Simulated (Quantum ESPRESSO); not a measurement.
## YZn: equation of state with PBE

The system is YZn.

```
Y Zn
1.0
     0.00000    2.96299    2.96299
     2.96299    0.00000    2.96299
     2.96299    2.96299    0.00000
Y Zn
1 1
Direct
  0.00000 0.00000 0.00000
  0.50000 0.50000 0.50000
```

The cell comes from a database or a generator and needn't be the stable form of this composition.

```yaml
Program: Quantum ESPRESSO 7.5
Task: equation of state
Functional: PBE
Potentials_or_basis: SSSP 1.3 efficiency PBE
Cutoff: 748 eV
Density_cutoff: 5987 eV
k_mesh: 8 × 8 × 8
Occupations: fermi-dirac, width 0.05 eV
Spin: no spin polarisation
Mixing_beta: 0.5
Most_SCF_iterations: 120
SCF_threshold: 4e-10 Ry
```

The equilibrium volume is 25.93 Å³/atom. The bulk modulus is 52 GPa and the pressure derivative of the bulk modulus is 4.1.

Energy against volume, from the lowest point:
```tsv
volume (Å³/atom)	energy (meV/atom)
24.452	15.14
24.972	6.10
25.493	1.18
26.013	0.00
26.533	2.19
27.053	7.40
27.574	15.35
```

All runs of the series together: 2.9 min on 1 thread of Intel(R) Xeon(R) Platinum 8488C (Sapphire Rapids) (shared host).
